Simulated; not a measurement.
**SiO$_{2}$: nudged elastic band, switching between two relaxed distorted structures**

Theory: DFT r2SCAN, scalar-relativistic, plane waves, PAW. Settings: plane waves to 500 eV, k-mesh 6×6×4 (Γ-centred), Gaussian smearing 0.05 eV. No spin polarisation.

3 inner image(s), climbing off, force tolerance 0.05 eV/Å, at most 60 iterations, fixed cell.

The run took 7.4 min on 2 threads of Intel(R) Xeon(R) 6975P-C (Granite Rapids), with other jobs on the host, peak memory 1.7 GiB.

Command:
```bash
dft run input.yaml --threads 2 --pin off --max-ram 5120MiB --backend cpu --events-out ev --progress --plain --runs-dir out
```

Input:
```yaml
crystal:
  lattice:
    - [5.0596778151, 0.0, 0.0]
    - [-2.5298389075, 4.3818095228, 0.0]
    - [0.0, 0.0, 5.5410855823]
  atoms:
    - { symbol: Si, position: [0.0, 0.4865131745, 0.3333333333] }
    - { symbol: Si, position: [0.5134868255, 0.5134868255, 0.6666666667] }
    - { symbol: Si, position: [0.4865131745, 0.0, 0.0] }
    - { symbol: O, position: [0.581479603, 0.8185095253, 0.8109039409] }
    - { symbol: O, position: [0.8185095253, 0.581479603, 0.5224293924] }
    - { symbol: O, position: [0.7629700776, 0.1814904747, 0.1890960591] }
    - { symbol: O, position: [0.418520397, 0.2370299224, 0.8557627258] }
    - { symbol: O, position: [0.2370299224, 0.418520397, 0.4775706076] }
    - { symbol: O, position: [0.1814904747, 0.7629700776, 0.1442372742] }
basis:
  ecutwfc: 500
kpoints:
  mp_grid: { grid: [6, 6, 4] }
hamiltonian:
  xc: r2scan
scf:
  occupations: { method: gaussian, width: 0.05 }
output:
  forces: true
neb:
  images: 3
  f_tol: 0.05
  max_iterations: 60
  order_check: false
  final_atoms:
    - { symbol: Si, position: [0.0, 0.5134789163, 0.3333333333] }
    - { symbol: Si, position: [0.4865210837, 0.4865210837, 0.6666666667] }
    - { symbol: Si, position: [0.5134789163, 0.0, 0.0] }
    - { symbol: O, position: [0.5814809205, 0.7629863488, 0.8557505011] }
    - { symbol: O, position: [0.7629863488, 0.5814809205, 0.4775828322] }
    - { symbol: O, position: [0.8184945717, 0.2370136512, 0.1442494989] }
    - { symbol: O, position: [0.4185190795, 0.1815054283, 0.8109161655] }
    - { symbol: O, position: [0.1815054283, 0.4185190795, 0.5224171678] }
    - { symbol: O, position: [0.2370136512, 0.8184945717, 0.1890838345] }
  climbing: false
```

Output (its end):
```
...
  energies are F+E_penalty+E_count in eV, relative to image 0
  image s (Å)  Δ vs image 0  max|band force component| (eV/Å)
      0    0.0000      0.000000                                 —
      1    0.2373      0.010028                          1.217e-2
  *   2    0.4747      0.017951                          9.804e-3
      3    0.7122      0.010049                          8.781e-4
      4    0.9498      0.000000                                 —
  highest-image geometry (image 2):
  cell:  # Å, volume = 122.8489 Å³
    - [5.0596778151, 0.0, 0.0]
    - [-2.5298389075, 4.3818095228, 0.0]
    - [0.0, 0.0, 5.5410855823]
  atoms:
    - { symbol: Si, position: [-3.875715412751668e-5, 0.499941608917728, 0.3333275268090507] }
    - { symbol: Si, position: [0.5000700835177663, 0.5000601937618491, 0.6666748861331668] }
    - { symbol: Si, position: [0.49998220004416716, 5.7129633718079004e-6, -2.191270361695639e-6] }
    - { symbol: O, position: [0.5835247392387838, 0.791784516063734, 0.8333302851236215] }
    - { symbol: O, position: [0.7917410046470292, 0.5834963263395202, 0.5000165859549994] }
    - { symbol: O, position: [0.7916879182034903, 0.20819360228974546, 0.16665708188795508] }
    - { symbol: O, position: [0.4165403788191533, 0.20829538492001967, 0.8333385483195793] }
    - { symbol: O, position: [0.2082770375063094, 0.4165073735189059, 0.5000046877658187] }
    - { symbol: O, position: [0.2082153951774283, 0.7917152812251261, 0.16665258927617027] }
```

Self-consistency was reached.

Final band:

```tsv
image	s (Å)	ΔE (eV)
0	0.000	0.000
1	0.237	0.010
2	0.475	0.018
3	0.712	0.010
4	0.950	0.000
```

Highest image over the start 0.018 eV, over the end 0.018 eV. The order of the saddle wasn't checked, and a path that keeps a symmetry can read too high. Without a climbing image the barrier can read too low.

By iteration:

```tsv
iteration	largest band force component (eV/Å)	highest image (eV)
1	0.099	0.021
2	0.082	0.020
3	0.072	0.018
4	6.865	3.372
5	1.241	0.317
6	0.841	0.065
7	0.252	0.019
8	0.081	0.018
9	0.076	0.018
10	0.012	0.018
```

Images of the last band (Å, true forces in eV/Å):

```xyz
9
Lattice="5.060 0.000 0.000 -2.530 4.382 0.000 0.000 0.000 5.541" Properties=species:S:1:pos:R:3:forces:R:3 pbc="T T T" image=0 dE_eV=0.0000
Si   -1.231    2.132    1.847   -0.001    0.002    0.000
Si    1.299    2.250    3.694   -0.001   -0.002    0.000
Si    2.462    0.000    0.000    0.003    0.000    0.000
O     0.871    3.587    4.493   -0.003    0.004    0.005
O     2.670    2.548    2.895    0.005   -0.001   -0.005
O     3.401    0.795    1.048   -0.003   -0.004   -0.005
O     1.518    1.039    4.742   -0.001    0.005   -0.005
O     0.141    1.834    2.646    0.005    0.001    0.005
O    -1.012    3.343    0.799   -0.001   -0.005    0.005
9
Lattice="5.060 0.000 0.000 -2.530 4.382 0.000 0.000 0.000 5.541" Properties=species:S:1:pos:R:3:forces:R:3 pbc="T T T" image=1 dE_eV=0.0100
Si   -1.248    2.161    1.847   -0.003   -0.001   -0.008
Si    1.282    2.220    3.694    0.002    0.006    0.001
Si    2.496    0.000    0.000    0.003   -0.002    0.004
O     0.912    3.529    4.556   -0.001    0.004   -0.026
O     2.600    2.555    2.832    0.009    0.000    0.022
O     3.442    0.852    0.986   -0.005   -0.011    0.019
O     1.548    0.975    4.680   -0.016    0.027    0.006
O     0.070    1.827    2.709    0.027    0.000   -0.010
O    -0.982    3.407    0.861   -0.014   -0.023   -0.008
9
Lattice="5.060 0.000 0.000 -2.530 4.382 0.000 0.000 0.000 5.541" Properties=species:S:1:pos:R:3:forces:R:3 pbc="T T T" image=2 dE_eV=0.0180
Si   -1.265    2.191    1.847    0.003    0.004    0.002
Si    1.265    2.191    3.694   -0.010   -0.006    0.001
Si    2.530    0.000    0.000   -0.004   -0.005   -0.003
O     0.949    3.469    4.618   -0.002    0.001    0.001
O     2.530    2.557    2.771    0.010    0.000   -0.007
O     3.479    0.912    0.923    0.004    0.007    0.007
O     1.581    0.913    4.618    0.000    0.000    0.000
O     0.000    1.825    2.771   -0.002    0.002   -0.001
O    -0.949    3.469    0.923    0.001   -0.003    0.000
9
Lattice="5.060 0.000 0.000 -2.530 4.382 0.000 0.000 0.000 5.541" Properties=species:S:1:pos:R:3:forces:R:3 pbc="T T T" image=3 dE_eV=0.0100
Si   -1.282    2.220    1.847   -0.004    0.007    0.000
Si    1.248    2.162    3.694   -0.005   -0.008    0.000
Si    2.564    0.000    0.000    0.008    0.000    0.000
O     0.982    3.407    4.680    0.007   -0.014    0.015
O     2.460    2.554    2.708   -0.016   -0.001   -0.015
O     3.512    0.974    0.861    0.008    0.015   -0.015
O     1.618    0.853    4.555    0.009   -0.015   -0.015
O    -0.070    1.827    2.833   -0.017    0.001    0.015
O    -0.912    3.529    0.986    0.009    0.014    0.014
9
Lattice="5.060 0.000 0.000 -2.530 4.382 0.000 0.000 0.000 5.541" Properties=species:S:1:pos:R:3:forces:R:3 pbc="T T T" image=4 dE_eV=0.0000
Si   -1.299    2.250    1.847    0.001   -0.002    0.000
Si    1.231    2.132    3.694    0.001    0.002    0.000
Si    2.598    0.000    0.000   -0.003    0.000    0.000
O     1.012    3.343    4.742    0.001   -0.005   -0.005
O     2.389    2.548    2.646   -0.005   -0.001    0.005
O     3.542    1.039    0.799    0.001    0.005    0.005
O     1.658    0.795    4.493    0.003   -0.004    0.005
O    -0.140    1.834    2.895   -0.005    0.001   -0.005
O    -0.871    3.586    1.048    0.003    0.004   -0.005
```